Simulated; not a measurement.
Compressing MnGa

All numbers below come from DFT PBEsol, scalar-relativistic, plane waves, PAW. Settings: 420 eV cutoff, 16×16×12 k-mesh, Gaussian smearing of 0.10 eV, collinear spin.

The relaxed crystal:

```
Mn Ga
1.0
     2.67196    0.00000    0.00000
     0.00000    2.67196    0.00000
     0.00000    0.00000    3.57550
Mn Ga
1 1
Direct
  0.50000 0.50000 0.50000
  0.00000 0.00000 0.00000
```

Cell and atoms are relaxed at each pressure within the symmetry of the start, at zero temperature, so transitions that lower the symmetry aren't seen. The k-mesh given is that at zero pressure and may differ at others. a, b and c are the lengths of the cell vectors above.

Pressures computed: -1, 1, 4, 12, 25 GPa.

Task: At which pressure does the cell have a = 2.667, b = 2.667 and c = 3.564 Å?

Result: About 1 GPa, where V/V0 = 0.993.

Timing: 6 of the runs behind this (inputs of 2 atoms) needed 93 s to 2.1 min of wall time each (median 1.7 min), on one thread (processor not recorded). Of these: PBEsol cell relaxation, 2.1 min. The program was a development build.
